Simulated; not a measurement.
**AlAs: strain and displacement**

```
Al As
1.0
     0.00000    2.83040    2.83040
     2.83040    0.00000    2.83040
     2.83040    2.83040    0.00000
Al As
1 1
Direct
  0.00000 0.00000 0.00000
  0.75000 0.75000 0.75000
```

Atoms are numbered in the order listed.

The cell is COD entry 1540257, as deposited and not checked against the literature; nothing was relaxed.

These are results of DFT, PBEsol, all-electron LAPW, scalar-relativistic, not measurements.

The runs use a Γ-centred 10×10×10 k mesh, Fermi–Dirac smearing of 0.05 eV, basis error target 0.5 meV/atom, no spin polarisation.

The unchanged cell is at 0.52 GPa.

Semilocal functionals give too small gaps.

x, y and z are the Cartesian axes of the cell as listed; fractional coordinates follow a strain, and an engineering shear is twice the off-diagonal strain component.

**Question.** One change gave: energy change +16 meV/atom; stress change (xx, yy, zz, yz, xz, xy) 0.28, 0.28, 0.28, 2.47, 2.47, 2.47 GPa, compression positive; change of the force on Al1 (0.285, 0.285, 0.285) eV/Å; gap on the k mesh 1.33 → 1.21 eV. Which change was it?
A. equal xy, yz and zx engineering shear strains of +3 %
B. equal xy, yz and zx engineering shear strains of -3 %
C. equal xy, yz and zx engineering shear strains of -1 %
D. equal xy, yz and zx engineering shear strains of -2 %
E. equal xy, yz and zx engineering shear strains of +2 %
F. equal xy, yz and zx engineering shear strains of +1 %

**Answer.** B. For equal xy, yz and zx engineering shear strains of -1 %: energy change +2 meV/atom; stress change (xx, yy, zz, yz, xz, xy) 0.03, 0.03, 0.03, 0.78, 0.78, 0.78 GPa, compression positive; change of the force on Al1 (0.085, 0.085, 0.085) eV/Å; gap on the k mesh 1.33 → 1.29 eV. For equal xy, yz and zx engineering shear strains of +2 %: energy change +6 meV/atom; stress change (xx, yy, zz, yz, xz, xy) 0.12, 0.12, 0.12, -1.47, -1.47, -1.47 GPa, compression positive; change of the force on Al1 (-0.145, -0.145, -0.145) eV/Å; gap on the k mesh 1.33 → 1.28 eV. For equal xy, yz and zx engineering shear strains of -2 %: energy change +7 meV/atom; stress change (xx, yy, zz, yz, xz, xy) 0.12, 0.12, 0.12, 1.61, 1.61, 1.61 GPa, compression positive; change of the force on Al1 (0.180, 0.180, 0.180) eV/Å; gap on the k mesh 1.33 → 1.25 eV. For equal xy, yz and zx engineering shear strains of +1 %: energy change +2 meV/atom; stress change (xx, yy, zz, yz, xz, xy) 0.03, 0.03, 0.03, -0.75, -0.75, -0.75 GPa, compression positive; change of the force on Al1 (-0.077, -0.077, -0.077) eV/Å; gap on the k mesh 1.33 → 1.31 eV. For equal xy, yz and zx engineering shear strains of +3 %: energy change +14 meV/atom; stress change (xx, yy, zz, yz, xz, xy) 0.26, 0.26, 0.26, -2.15, -2.15, -2.15 GPa, compression positive; change of the force on Al1 (-0.207, -0.207, -0.207) eV/Å; gap on the k mesh 1.33 → 1.24 eV.

Run times: 7 timed runs behind this (inputs of 2 atoms) needed 30 to 52 s of wall time each (median 51 s), on one thread of Arm Neoverse V1. Launch command: `dft run input.yaml --threads 1 --pin off --max-ram 3072MiB --backend cpu --events-out ev --progress --plain --runs-dir out`. The hosts were shared, so the times are rough. The program was a development build.
